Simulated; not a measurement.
HfTc: stiffness from a series of strains

```yaml
crystal:
  lattice:
    - [3.27000, 0.00000, 0.00000]
    - [0.00000, 3.27000, 0.00000]
    - [0.00000, 0.00000, 3.27000]
  atoms:
    - { symbol: Hf, position: [0.00000, 0.00000, 0.00000] }
    - { symbol: Tc, position: [0.50000, 0.50000, 0.50000] }
```

Atom numbers follow the list: Hf1, Tc2.

The geometry is COD entry 1523439, unchecked; take it as a test cell.

Spin polarisation is left out, and whether a magnetic state lies lower isn't shown here.

Spin–orbit coupling is left out, though it moves levels of the heavy atoms by tenths of an eV or more.

All numbers below come from DFT, PBEsol, all-electron LAPW, scalar-relativistic.

Sampling and basis: a Γ-centred 13×13×13 k mesh, Fermi–Dirac smearing of 0.05 eV, basis error target 0.5 meV/atom, no spin polarisation.

The strain is applied along the Cartesian axes of the cell as listed (the other components stay zero). Fractional coordinates are held (clamped ions).

σ is the change of stress from the unstrained cell, whose pressure is -7.38 GPa (positive in compression); in σ tension is positive, so slopes are stress–strain coefficients at that pressure. In a metal the k mesh adds noise.

Only quantities that a quadratic follows smoothly over the whole series are listed; rougher ones are left out.

```
    εzz  σzz (GPa)  σxx (GPa)
-0.0200      -6.57      -2.19
-0.0100      -3.17      -1.07
 0.0000       0.00       0.00
 0.0200       5.68       1.99
```

Task: Fit the series and read off the stiffness at zero strain.

Result: Least-squares fits y = p0 + p1 x + p2 x² to the rows give σzz (GPa): p1 = 306, p2 = -1100; σxx (GPa): p1 = 104, p2 = -250. So C11 = 306 GPa and C12 = 104 GPa, which gives B = (C11 + 2 C12)/3 = 171 GPa.

Task: One run, at εzz = 0.0100, is withheld. Predict its row.

Result: The fits give 2.95, 1.02; the run gave 2.95, 1.02.

Run times: 5 timed runs behind this (inputs of 2 atoms) took 68 to 98 s of wall time each (median 74 s), on one thread of Arm Neoverse V2 or Intel Xeon Platinum 8488C (Sapphire Rapids). Launch command: `dft run input.yaml --threads 1 --pin off --max-ram 3072MiB --backend cpu --events-out ev --progress --plain --runs-dir out`. The hosts were shared, so the times are rough. The program was a development build.
